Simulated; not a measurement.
## NbN: stiffness from a series of strains

```yaml
crystal:
  lattice:
    - [0.00000, 2.19450, 2.19450]
    - [2.19450, 0.00000, 2.19450]
    - [2.19450, 2.19450, 0.00000]
  atoms:
    - { symbol: Nb, position: [0.50000, 0.50000, 0.50000] }
    - { symbol: N, position: [0.00000, 0.00000, 0.00000] }
```

Atoms are numbered in the order listed.

The conventional cell has a = 4.389 Å, b = 4.389 Å, c = 4.389 Å, α = 90.00°, β = 90.00°, γ = 90.00°. Nb (atom 1) has 6 N at 2.19 Å as nearest neighbours. N (atom 2) is surrounded by 6 Nb at 2.19 Å.

The geometry is COD entry 1538667, unchecked; take it as a test cell.

These are results of DFT, PBE, all-electron LAPW, scalar-relativistic, not measurements.

Sampling and basis: a Γ-centred 13×13×13 k mesh, Fermi–Dirac smearing of 0.08 eV, basis error target 0.25 meV/atom, no spin polarisation.

The strain is applied along the Cartesian axes of the cell as listed (the other components stay zero). Fractional coordinates are held (clamped ions).

σ is the change of stress from the unstrained cell, whose pressure is 7.07 GPa (positive in compression); in σ tension is positive, so slopes are stress–strain coefficients at that pressure. In a metal the k mesh adds noise.

Only quantities that a quadratic follows smoothly over the whole series are listed; rougher ones are left out.

```tsv
εzz	σzz (GPa)	σxx (GPa)
-0.0300	-26.68	-4.38
-0.0200	-16.96	-2.74
0.0000	0.00	0.00
0.0100	7.13	1.25
0.0200	13.27	2.53
0.0300	18.40	3.89
```

(1) Fit the series and read off the stiffness at zero strain.

(2) One run, at εzz = -0.0100, is withheld. Predict its row.

Results:

(1) Least-squares fits y = p0 + p1 x + p2 x² to the rows give σzz (GPa): p1 = 753, p2 = -4600; σxx (GPa): p1 = 136, p2 = -230. So C11 = 753 GPa and C12 = 136 GPa, which gives B = (C11 + 2 C12)/3 = 342 GPa.

(2) The fits give -7.97, -1.41; the run gave -8.06, -1.30.

Timing: 7 timed runs behind this (inputs of 2 atoms) took 34 to 64 s of wall time each (median 60 s), on one thread of Arm Neoverse V1. Launch command of the longest: `dft run input.yaml --threads 1 --pin off --max-ram 3072MiB --backend cpu --events-out ev --progress --plain --runs-dir out`. The hosts were shared with other jobs. The program was a development build.
